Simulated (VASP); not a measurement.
# Al2CdSe4 (Fd-3m) in VASP: electric field gradients with PBE

Aim: the electric field gradients of Al2CdSe4 with PBE.

Everything below comes from runs of VASP 6.6.1. Logs are shortened: lines on timing, memory, paths and dates and some standing lists are left out, and cuts for length are marked.

### Step 1. Starting point

The structure is cubic, space group Fd-3m (No. 227). Conventional cell: a = 10.844 Å, b = 10.844 Å, c = 10.844 Å, α = 90.00°, β = 90.00°, γ = 90.00°. Al (site symmetry -3m) is surrounded by 6 Se at 2.57 Å. Cd (site symmetry -43m) is surrounded by 4 Se at 2.61 Å. Se (site symmetry 3m) has 3 Al at 2.57 Å and 1 Cd at 2.61 Å as nearest neighbours.

The cell comes from a database or a generator and needn't be the stable form of this composition.

### Step 2. Electric field gradients, PBE

INCAR

```
  PREC = Accurate
  ENCUT = 520
  EDIFF = 1E-8
  ISMEAR = -1
  SIGMA = 0.02
  LREAL = False
  LASPH = True
  NELM = 100
  ALGO = Fast
  ISIF = 2
  LWAVE = False
  LCHARG = False
  GGA = PE
  LEFG = True
  NBANDS = 55
```

KPOINTS

```
regular mesh
0
Gamma
  5 5 5
```

POSCAR

```
Al2CdSe4
1.0
    0.0000000000      5.4221767796      5.4221767796
    5.4221767796      0.0000000000      5.4221767796
    5.4221767796      5.4221767796      0.0000000000
Al Cd Se
4 2 8
Direct
    0.1250000000      0.1250000000      0.1250000000
    0.6250000000      0.1250000000      0.1250000000
    0.1250000000      0.6250000000      0.1250000000
    0.1250000000      0.1250000000      0.6250000000
    0.7500000000      0.7500000000      0.7500000000
    0.5000000000      0.5000000000      0.5000000000
    0.3612760800      0.3612760800      0.9161717600
    0.8887239200      0.3338282400      0.8887239200
    0.3612760800      0.9161717600      0.3612760800
    0.8887239200      0.8887239200      0.3338282400
    0.3338282400      0.8887239200      0.8887239200
    0.8887239200      0.8887239200      0.8887239200
    0.9161717600      0.3612760800      0.3612760800
    0.3612760800      0.3612760800      0.3612760800
```

Potentials or basis: VASP PAW PBE potentials, release 64 (Al, Cd, Se).

Started as:

```sh
> cat potpaw_PBE.64/Al/POTCAR potpaw_PBE.64/Cd/POTCAR potpaw_PBE.64/Se/POTCAR > POTCAR
> mpirun -np 1 vasp_std > vasp.out
```

OUTCAR:

```text
PREC = Accurate
   ENCUT = 520
   EDIFF = 1E-8
   ISMEAR = -1
   LREAL = False
   LASPH = True
   NELM = 100
   ISIF = 2
   GGA = PE

 ion  position               nearest neighbor table
   1  0.125  0.125  0.125-   8 2.57   9 2.57  11 2.57  13 2.57   7 2.57  10 2.57
   2  0.625  0.125  0.125-   7 2.57   8 2.57   9 2.57  10 2.57  12 2.57  14 2.57
   3  0.125  0.625  0.125-   7 2.57  10 2.57  11 2.57  13 2.57  12 2.57  14 2.57
   4  0.125  0.125  0.625-   8 2.57   9 2.57  11 2.57  13 2.57  12 2.57  14 2.57
   5  0.750  0.750  0.750-  12 2.61  10 2.61  11 2.61   8 2.61
   6  0.500  0.500  0.500-  14 2.61   9 2.61  13 2.61   7 2.61
   7  0.361  0.361  0.916-   2 2.57   3 2.57   1 2.57   6 2.61
   8  0.889  0.334  0.889-   2 2.57   4 2.57   1 2.57   5 2.61
   9  0.361  0.916  0.361-   2 2.57   4 2.57   1 2.57   6 2.61
  10  0.889  0.889  0.334-   2 2.57   3 2.57   1 2.57   5 2.61
  11  0.334  0.889  0.889-   3 2.57   4 2.57   1 2.57   5 2.61
  12  0.889  0.889  0.889-   2 2.57   3 2.57   4 2.57   5 2.61
  13  0.916  0.361  0.361-   3 2.57   4 2.57   1 2.57   6 2.61
  14  0.361  0.361  0.361-   2 2.57   3 2.57   4 2.57   6 2.61

  LATTYP: Found a face centered cubic cell.
 ALAT       =    10.8443535592

  Lattice vectors:

 A1 = (   0.0000000000,   5.4221767796,   5.4221767796)
 A2 = (   5.4221767796,   0.0000000000,   5.4221767796)
 A3 = (   5.4221767796,   5.4221767796,   0.0000000000)

Analysis of symmetry for initial positions (statically):
=====================================================================
 Subroutine PRICEL returns:
 Original cell was already a primitive cell.

 Routine SETGRP: Setting up the symmetry group for a
 face centered cubic supercell.

 Subroutine GETGRP returns: Found 48 space group operations
 (whereof 24 operations were pure point group operations)
 out of a pool of 48 trial point group operations.

The static configuration has the point symmetry T_d .
 The point group associated with its full space group is O_h .

Analysis of symmetry for dynamics (positions and initial velocities):
=====================================================================
 Subroutine PRICEL returns:
 Original cell was already a primitive cell.

 Routine SETGRP: Setting up the symmetry group for a
 face centered cubic supercell.

 Subroutine GETGRP returns: Found 48 space group operations
 (whereof 24 operations were pure point group operations)
 out of a pool of 48 trial point group operations.

The dynamic configuration has the point symmetry T_d .
 The point group associated with its full space group is O_h .

 Subroutine INISYM returns: Found 48 space group operations
 (whereof 24 operations are pure point group operations),
 and found     1 'primitive' translations

----------------------------------------------------------------------------------------

                                     Primitive cell

  volume of cell :     318.8240

  direct lattice vectors                    reciprocal lattice vectors
     0.000000000  5.422176780  5.422176780    -0.092213888  0.092213888  0.092213888
     5.422176780  0.000000000  5.422176780     0.092213888 -0.092213888  0.092213888
     5.422176780  5.422176780  0.000000000     0.092213888  0.092213888 -0.092213888

  length of vectors
     7.668115939  7.668115939  7.668115939     0.159719138  0.159719138  0.159719138

  position of ions in fractional coordinates (direct lattice)
     0.125000000  0.125000000  0.125000000
     0.625000000  0.125000000  0.125000000
     0.125000000  0.625000000  0.125000000
     0.125000000  0.125000000  0.625000000
     0.750000000  0.750000000  0.750000000
     0.500000000  0.500000000  0.500000000
     0.361276080  0.361276080  0.916171760
     0.888723920  0.333828240  0.888723920
     0.361276080  0.916171760  0.361276080
     0.888723920  0.888723920  0.333828240
     0.333828240  0.888723920  0.888723920
     0.888723920  0.888723920  0.888723920
     0.916171760  0.361276080  0.361276080
     0.361276080  0.361276080  0.361276080

  ion indices of the primitive-cell ions
   primitive index   ion index
                 1           1
                 2           2
                 3           3
                 4           4
                 5           5
                 6           6
                 7           7
                 8           8
                 9           9
                10          10
                11          11
                12          12
                13          13
                14          14

----------------------------------------------------------------------------------------

 KPOINTS: regular mesh

[... 64 lines left out ...]
   NUPDOWN=      -1.0000    fix difference up-down
   EMIN   =  10.00;   EMAX   =-10.00  energy-range for DOS
   EFERMI =   0.00;   METHOD = LEGACY
   ISMEAR =    -1;   SIGMA  =   0.02  broadening in eV -4-tet -1-fermi 0-gaus
   EFERMI_NEDOS =   21; number of points for ismear=-14 and -15
   IALGO  =     68    algorithm
   IMIX   =      4    mixing-type and parameters
     AMIX     =   0.40;   BMIX     =  1.00
     AMIX_MAG =   1.60;   BMIX_MAG =  1.00
  volume/ion in A,a.u.               =      22.77       153.68
  Fermi-wavevector in a.u.,A,eV,Ry     =   1.049504  1.983276 14.986266  1.101459
  Thomas-Fermi vector in A             =   2.184470
   LORBIT       =      0    0 simple, 1 ext, 2 COOP (PROOUT), +10 PAW based schemes
   GGA     = PE    functional components
   LHFCALC =     F    Hartree Fock is set to
   AEXX    =    0.0000 exact exchange contribution
   IVDW    =     0    specifies the selected vdW correction
   LEPSILON=     F    determine dielectric tensor
   LRPA    =     F    only Hartree local field effects (RPA)
 non-spin polarized calculation
 RMM-DIIS sequential band-by-band and
  energy-cutoff  :      520.00
  volume of cell :      318.82
 maximum number of plane-waves:      8620
 NGX is ok and might be reduce to    60
   NGX = 29   NGY = 29   NGZ = 29

 number of electron      83.9999996 magnetization

 Free energy of the ion-electron system (eV)
  ---------------------------------------------------
  ext. energy  EPLUGINS =         0.00000000
  ---------------------------------------------------
  free energy    TOTEN  =       -55.19536158 eV

  energy without entropy =      -55.19536158  energy(sigma->0) =      -55.19536158

 E-fermi :   3.6023     XC(G=0):  -9.4120

 val. band max:        3.1622678556   @ k =  -0.2000   0.2000   0.0000
 cond. band min:       4.6084884414   @ k =   0.0000   0.0000   0.0000
 fundamental gap:      1.4462205858
 Fermi energy:         3.6022582974

 k-point     1 :       0.0000    0.0000    0.0000
  band No.  band energies     occupation
      1     -10.4598      2.00000
      2      -9.3735      2.00000
      3      -8.9737      2.00000
      4      -8.9737      2.00000
      5      -8.9737      2.00000
      6      -8.6938      2.00000
[... 559 lines left out ...]
     53       8.8950      0.00000
     54       9.1205      0.00000
 [bands above 54 left out]

------------------------ aborting loop because EDIFF is reached ----------------------------------------

  FORCE on cell =-STRESS in cart. coord.  units (eV):
  Direction    XX          YY          ZZ          XY          YZ          ZX
  --------------------------------------------------------------------------------------
  -------------------------------------------------------------------------------------
  Total        4.6059713      4.6059713      4.6059713      0.0000000     -0.0000000      0.0000000
  in kB       23.1462581     23.1462581     23.1462581      0.0000000     -0.0000000      0.0000000
  external PRESSURE =      23.1462581 kB  Pullay stress =       0.0000000 kB

 VOLUME and BASIS-vectors are now :
 -----------------------------------------------------------------------------
  energy-cutoff  :      520.00
  volume of cell :      318.82
      direct lattice vectors                 reciprocal lattice vectors
     0.000000000  5.422176780  5.422176780    -0.092213888  0.092213888  0.092213888
     5.422176780  0.000000000  5.422176780     0.092213888 -0.092213888  0.092213888
     5.422176780  5.422176780  0.000000000     0.092213888  0.092213888 -0.092213888

 POSITION                                       TOTAL-FORCE (eV/Angst)
 -----------------------------------------------------------------------------------
      1.35554      1.35554      1.35554         0.000000      0.000000      0.000000
      1.35554      4.06663      4.06663         0.000000      0.000000      0.000000
      4.06663      1.35554      4.06663         0.000000      0.000000      0.000000
      4.06663      4.06663      1.35554         0.000000      0.000000      0.000000
      8.13327      8.13327      8.13327         0.000000      0.000000      0.000000
      5.42218      5.42218      5.42218         0.000000      0.000000      0.000000
      6.92655      6.92655      3.91781        -0.008278     -0.008278      0.008278
      6.62889      9.63764      6.62889         0.008278     -0.008278      0.008278
      6.92655      3.91781      6.92655        -0.008278      0.008278     -0.008278
      6.62889      6.62889      9.63764         0.008278      0.008278     -0.008278
      9.63764      6.62889      6.62889        -0.008278      0.008278      0.008278
      9.63764      9.63764      9.63764        -0.008278     -0.008278     -0.008278
      3.91781      6.92655      6.92655         0.008278     -0.008278     -0.008278
      3.91781      3.91781      3.91781         0.008278      0.008278      0.008278
 -----------------------------------------------------------------------------------
    total drift:                                0.000000      0.000000      0.000000

  FREE ENERGIE OF THE ION-ELECTRON SYSTEM (eV)
  ---------------------------------------------------
  free  energy   TOTEN  =       -55.1953615827 eV

  energy  without entropy=      -55.1953615827  energy(sigma->0) =      -55.19536158

 Electric field gradients (V/A^2)
---------------------------------------------------------------------
 ion       V_xx      V_yy      V_zz      V_xy      V_xz      V_yz
---------------------------------------------------------------------
   1       0.000    -0.000    -0.000    -2.048    -2.048    -2.048
   2       0.000    -0.000    -0.000     2.048     2.048    -2.048
   3      -0.000     0.000    -0.000     2.048    -2.048     2.048
   4      -0.000    -0.000     0.000    -2.048     2.048     2.048
   5      -0.000    -0.000     0.000     0.002     0.002     0.002
   6       0.000    -0.000     0.000     0.002     0.002     0.002
   7      -0.000    -0.000     0.000    14.261   -14.262   -14.262
   8      -0.000     0.000    -0.000   -14.262    14.261   -14.262
   9      -0.000     0.000    -0.000   -14.262    14.261   -14.262
  10      -0.000    -0.000     0.000    14.261   -14.262   -14.262
  11       0.000    -0.000    -0.000   -14.262   -14.262    14.261
  12      -0.000    -0.000    -0.000    14.261    14.261    14.261
  13       0.000    -0.000    -0.000   -14.262   -14.262    14.261
  14      -0.000    -0.000    -0.000    14.261    14.261    14.261
---------------------------------------------------------------------

 Electric field gradients after diagonalization (V/A^2)
 (convention: |V_zz| > |V_xx| > |V_yy|)
----------------------------------------------------------------------
 ion       V_xx      V_yy      V_zz     asymmetry (V_yy - V_xx)/ V_zz
----------------------------------------------------------------------
   1       2.048     2.048    -4.097       0.000
   2       2.048     2.048    -4.097       0.000
   3       2.048     2.048    -4.097       0.000
   4       2.048     2.048    -4.097       0.000
   5      -0.002    -0.002     0.004       0.000
   6      -0.002    -0.002     0.004       0.000
   7     -14.262   -14.261    28.523       0.000
   8     -14.262   -14.261    28.523       0.000
   9     -14.262   -14.261    28.523       0.000
  10     -14.262   -14.261    28.523       0.000
  11     -14.262   -14.261    28.523       0.000
  12     -14.261   -14.261    28.522       0.000
  13     -14.262   -14.261    28.523       0.000
  14     -14.261   -14.261    28.522       0.000
----------------------------------------------------------------------

           NMR quadrupolar parameters

 Cq : quadrupolar parameter    Cq=e*Q*V_zz/h
 eta: asymmetry parameters     (V_yy - V_xx)/ V_zz
 Q  : nuclear electric quadrupole moment in mb (millibarn)
----------------------------------------------------------------------
 ion       Cq(MHz)       eta       Q (mb)
----------------------------------------------------------------------
   1      -0.010       0.000       1.000
   2      -0.010       0.000       1.000
   3      -0.010       0.000       1.000
   4      -0.010       0.000       1.000
   5       0.000       0.000       1.000
   6       0.000       0.000       1.000
   7       0.069       0.000       1.000
   8       0.069       0.000       1.000
   9       0.069       0.000       1.000
  10       0.069       0.000       1.000
  11       0.069       0.000       1.000
  12       0.069       0.000       1.000
  13       0.069       0.000       1.000
  14       0.069       0.000       1.000
----------------------------------------------------------------------
```

Wall time 4.8 min (1 thread of Intel Xeon Platinum 8375C at 2.90GHz (Ice Lake), shared host); peak memory 0.58 GiB.

What came out:

```yaml
Free_energy: -55.1954 eV
Pressure: 2.3 GPa
Largest_force: 0.014 eV/Å
Band_gap_on_the_k_mesh: 1.45 eV, indirect (least direct gap 1.49 eV)
```

Forces in eV/Å, atoms in the order of the input:
```
Al   0.000  0.000  0.000
Al   0.000  0.000  0.000
Al   0.000  0.000  0.000
Al   0.000  0.000  0.000
Cd   0.000  0.000  0.000
Cd   0.000  0.000  0.000
Se  -0.008 -0.008  0.008
Se   0.008 -0.008  0.008
Se  -0.008  0.008 -0.008
Se   0.008  0.008 -0.008
Se  -0.008  0.008  0.008
Se  -0.008 -0.008 -0.008
Se   0.008 -0.008 -0.008
Se   0.008  0.008  0.008
```

Levels at points of the mesh, in eV from the valence-band top:
```csv
k point,band 38,band 39,band 40,band 41,band 42,band 43,band 44,band 45,band 46,band 47
"(0.00, 0.00, 0.00)",-0.38,-0.38,-0.04,-0.04,-0.04,1.45,1.90,1.90,1.90,2.16
```

Electric field gradients, principal values (V/Å²):
| atom | Vxx | Vyy | Vzz |
| --- | --- | --- | --- |
| 1 Al | 2.048 | 2.048 | -4.097 |
| 2 Al | 2.048 | 2.048 | -4.097 |
| 3 Al | 2.048 | 2.048 | -4.097 |
| 4 Al | 2.048 | 2.048 | -4.097 |
| 5 Cd | -0.002 | -0.002 | 0.004 |
| 6 Cd | -0.002 | -0.002 | 0.004 |
| 7 Se | -14.261 | -14.262 | 28.523 |
| 8 Se | -14.261 | -14.262 | 28.523 |
| 9 Se | -14.261 | -14.262 | 28.523 |
| 10 Se | -14.261 | -14.262 | 28.523 |
| 11 Se | -14.261 | -14.262 | 28.523 |
| 12 Se | -14.261 | -14.261 | 28.522 |
| 13 Se | -14.261 | -14.262 | 28.523 |
| 14 Se | -14.261 | -14.261 | 28.522 |

Caveat: an odd mesh through Γ misses points on the zone boundary, where band edges often lie.
